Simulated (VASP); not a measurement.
The system is TiNi.

```xyz
4
Lattice="2.8837 0.0000 0.0000 0.0000 4.1062 0.0000 -0.6446 0.0000 4.6227" Properties=species:S:1:pos:R:3 pbc="T T T"
Ti    0.7230    3.0796    3.3209
Ti    1.5161    1.0266    1.3017
Ni    2.2402    1.0266    3.8146
Ni   -0.0011    3.0796    0.8080
```

Base run:

| Quantity | Value |
| --- | --- |
| Program | VASP 6.6.1 |
| Functional | r2SCAN |
| Potentials or basis | VASP PAW PBE potentials, release 64 (Ti_sv, Ni) |
| Cutoff | 520 eV |
| k mesh | 11 × 8 × 7 |
| Occupations | fermi-dirac, width 0.05 eV |
| Spin | collinear spin, ferromagnetic start |
| Starting moments | [0.0, 0.0, 0.8, 0.8] μB |

Its results: band gap on the k mesh none (metal or under the smearing width); pressure -2.8 GPa; net moment 0.00 μB per cell; largest force 0.137 eV/Å.

Problem. The run is repeated on the same cell with these changes: functional from r2SCAN to PBEsol; cutoff from 520 eV to 700 eV. What comes out?

Solution. Band gap on the k mesh none (metal or under the smearing width); pressure -5.9 GPa; net moment 0.00 μB per cell; largest force 0.133 eV/Å.

Caveats: the PAW data sets were made with another functional, which shifts forces and pressure a little.

Cost: of two timed runs behind this (inputs of 4 atoms), the shorter took 20 min of wall time and the longer 35 min, on one MPI rank of Intel Xeon Platinum 8259CL (Skylake/Cascade Lake). Launch command: `mpirun -np 1 vasp_std > vasp.out`. The hosts were shared with other jobs, which can slow a run.
